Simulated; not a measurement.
# ZnO with Na replacing Zn — gradients around a point defect

Defect: Na replacing Zn, cell charge -1, 48 atoms; a supercell of ZnO (wurtzite type, P6_3mc) built from a COD entry, with the ions relaxed around the defect (PBE).

```yaml
crystal:
  lattice:
    - [9.74820, 0.00000, 0.00000]
    - [-3.24940, 5.62813, 0.00000]
    - [0.00000, 0.00000, 10.40760]
  atoms:
    - { symbol: Na, position: [0.10654, 0.33126, 0.00355] }
    - { symbol: Zn, position: [0.11147, 0.33393, 0.49657] }
    - { symbol: Zn, position: [0.11548, 0.83633, 0.99794] }
    - { symbol: Zn, position: [0.11048, 0.83244, 0.50024] }
    - { symbol: Zn, position: [0.44027, 0.32868, 0.99945] }
    - { symbol: Zn, position: [0.44539, 0.33367, 0.50038] }
    - { symbol: Zn, position: [0.44520, 0.83654, 0.99790] }
    - { symbol: Zn, position: [0.44639, 0.83519, 0.50052] }
    - { symbol: Zn, position: [0.77919, 0.33338, 0.00000] }
    - { symbol: Zn, position: [0.77765, 0.33503, 0.50060] }
    - { symbol: Zn, position: [0.77600, 0.83189, 0.99942] }
    - { symbol: Zn, position: [0.77701, 0.83058, 0.50062] }
    - { symbol: Zn, position: [0.22214, 0.16622, 0.25120] }
    - { symbol: Zn, position: [0.22184, 0.16633, 0.75032] }
    - { symbol: Zn, position: [0.22332, 0.66764, 0.25067] }
    - { symbol: Zn, position: [0.22269, 0.66723, 0.75064] }
    - { symbol: Zn, position: [0.55610, 0.16726, 0.24882] }
    - { symbol: Zn, position: [0.55560, 0.16729, 0.75274] }
    - { symbol: Zn, position: [0.55489, 0.66602, 0.24862] }
    - { symbol: Zn, position: [0.55561, 0.66632, 0.75234] }
    - { symbol: Zn, position: [0.88819, 0.16542, 0.25234] }
    - { symbol: Zn, position: [0.88864, 0.16633, 0.74924] }
    - { symbol: Zn, position: [0.89045, 0.66795, 0.24797] }
    - { symbol: Zn, position: [0.88958, 0.66685, 0.75250] }
    - { symbol: O, position: [0.11065, 0.33312, 0.21245] }
    - { symbol: O, position: [0.11085, 0.33368, 0.68794] }
    - { symbol: O, position: [0.11229, 0.83391, 0.19076] }
    - { symbol: O, position: [0.10909, 0.83149, 0.68868] }
    - { symbol: O, position: [0.44446, 0.33279, 0.19148] }
    - { symbol: O, position: [0.44603, 0.33468, 0.68940] }
    - { symbol: O, position: [0.44559, 0.83477, 0.19038] }
    - { symbol: O, position: [0.44731, 0.83553, 0.68972] }
    - { symbol: O, position: [0.77844, 0.33365, 0.19165] }
    - { symbol: O, position: [0.77704, 0.33546, 0.68959] }
    - { symbol: O, position: [0.77737, 0.83260, 0.19120] }
    - { symbol: O, position: [0.77689, 0.82952, 0.68976] }
    - { symbol: O, position: [0.22376, 0.16537, 0.44320] }
    - { symbol: O, position: [0.22882, 0.15760, 0.93472] }
    - { symbol: O, position: [0.22472, 0.67091, 0.44288] }
    - { symbol: O, position: [0.23213, 0.68939, 0.93504] }
    - { symbol: O, position: [0.55632, 0.16760, 0.43940] }
    - { symbol: O, position: [0.55822, 0.17249, 0.94179] }
    - { symbol: O, position: [0.55548, 0.66627, 0.43934] }
    - { symbol: O, position: [0.55290, 0.66218, 0.94198] }
    - { symbol: O, position: [0.88590, 0.16400, 0.44422] }
    - { symbol: O, position: [0.86702, 0.14893, 0.93359] }
    - { symbol: O, position: [0.88890, 0.66673, 0.43871] }
    - { symbol: O, position: [0.88970, 0.66752, 0.94272] }
```

Sites (sets of like atoms) are named by element and the number of their first atom in this list.

The defect sits at fractional position (0.1065, 0.3313, 0.0036).

Method: Kohn–Sham DFT, PBE, plane waves and PAW (field gradients read without the response of the frozen cores, which leaves them typically 4 to 6 % off), scalar-relativistic, 420 eV cutoff, Γ-centred 3×4×3 k-points, Fermi–Dirac smearing 0.01 eV, cell charge -1.

C_Q = eQV_zz/h, which is 24.18 MHz for Q = 1 b and V_zz = 10²¹ V/m²; η = (V_xx − V_yy)/V_zz.

Moments used: Q(23Na) = 104.0 mb; Q(17O) = -25.58 mb; Q(67Zn) = 122.0 mb.

Problem. List the sites by distance from the defect with their parameters.

Solution. The run is not spin-polarised.

```csv
site,atoms alike,distance (Å),V_zz (10²¹ V/m²),η,C_Q (MHz)
Na,1,0.00,0.19,0.99,0.486
O38,1,2.13,-7.02,0.10,4.34
O40,1,2.14,-7.08,0.06,4.38
O46,1,2.15,-7.20,0.01,4.45
O25,1,2.17,-7.12,0.03,4.40
Zn21,1,3.18,-2.43,0.44,-7.17
Zn15,1,3.19,-2.54,0.56,-7.48
Zn9,1,3.20,-2.50,0.74,-7.36
Zn13,1,3.21,-2.54,0.52,-7.51
Zn8,1,6.13,-0.31,0.31,-0.927
O41,1,6.69,-0.29,0.98,0.181
```

The nearest sites are listed, then the nearest (where missing) and the farthest of each element: 11 of 48 sites, with |V_zz| up to 3.39 on the others.

In the pure host the sites of O and Zn aren't cubic and carry a gradient already, which isn't given here, so their values aren't the defect's effect alone.

The impurity has 4 O at 2.13–2.17 Å; also 1 O at 3.28 Å.

The defect repeats with the cell of 48 atoms, so it feels its images. Zn8 and O41 lie about as near to a second image as to the first, so V_zz and η there (zeros too) aren't those beside a lone defect. The shape of the repeated cell lowers the symmetry of the defect's site from 3m to 1, so η and the spread among like neighbours partly reflect the cell. A uniform background compensates the cell's charge. With a gap of 0.8 eV on this mesh, small gradients can still move by 0.1 × 10²¹ V/m² or more as the k-mesh gets denser. The cell keeps the host's lattice, and with the defect in it the PBE pressure is 6 GPa (in a charged cell this depends on the convention for the mean potential). Where η is near 1 the sign of V_zz means little.

The relaxation (6 steps) took 10 min of wall time (39 min of CPU time) and 4.9 GiB at its peak, on 4 threads of Intel Xeon Platinum 8259CL CPU @ 2.50GHz (Skylake/Cascade Lake) (x86_64; 16 cores open to the job, memory cap 8.0 GiB, no GPU), a shared host with a load of 0.7 a core.
